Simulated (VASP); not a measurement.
# Li₂S: convergence, self-consistent run

Li₂S, Fm-3m (no. 225), 3 atoms in the cell. AM05; PAW potentials S, Li_sv (PBE set). VASP 6.6.1.

Wanted: energy within 0.2 meV/atom; levels at the zone centre within 0.003 eV.

What the run is for: comparing ways to start.

Levels at the zone centre: counted from the valence top at that point.

POSCAR:
```
Li2S
1.0
    0.0000000000      2.8445000000      2.8445000000
    2.8445000000      0.0000000000      2.8445000000
    2.8445000000      2.8445000000      0.0000000000
S Li
1 2
Direct
    0.0000000000      0.0000000000      0.0000000000
    0.7500000000      0.7500000000      0.7500000000
    0.2500000000      0.2500000000      0.2500000000
```

## How the run starts

| How the run starts | Energy less reference (meV/atom) | Levels at the zone centre, largest deviation (eV) | Time (s) |
|---|---|---|---|
| from scratch: 13 SCF iterations | 0.00 | 0.0000 | 12 |
| density of a coarse mesh (ICHARG 1): 13 + 8 SCF iterations (time of both runs) | 0.00 | 0.0004 | 16 |
| orbitals of a lower cutoff (ISTART 1): 13 + 5 SCF iterations (time of both runs) | 0.00 | 0.0002 | 15 |
| orbitals of a loose run: 9 + 6 SCF iterations (time of both runs) | 0.00 | 0.0001 | 12 |

Chosen: from scratch: 13 SCF iterations; no other choice that stays within half of the tolerance saves 30 % of the time.

The chosen settings are those of the reference run.

Values of the reference run: Levels at the zone centre: 0, 0, 4.273 eV from the valence top at Gamma.

## The input

INCAR:
```
SYSTEM = Li2S
GGA = AM ; ISMEAR = 0
SIGMA = 0.03 ; LWAVE = .False.
LCHARG = .False. ; ISIF = 2
PREC = Accurate ; LASPH = .True.
LREAL = .False. ; ALGO = Normal
EDIFF = 1E-6 ; NELM = 120
GGA_COMPAT = .False. ; ENCUT = 650
EFERMI = MIDGAP
```

KPOINTS:
```
k-points
0
Gamma
  7 7 7
```

Commands:
```
cat potpaw_PBE.64/S/POTCAR potpaw_PBE.64/Li_sv/POTCAR > POTCAR
mpirun -np 1 vasp_std > vasp.out
```

The chosen input took VASP 6.6.1 12 s on 1 core (Intel Xeon Platinum 8488C (Sapphire Rapids)), a shared host.

## An input that fails: restart asked without its files

VASP's message: ERROR: charge density could not be read from file CHGCAR for ICHARG>10.

Changes against the starting input:
```
- NELM = 120
+ NELM = 60
+ ICHARG = 11
```
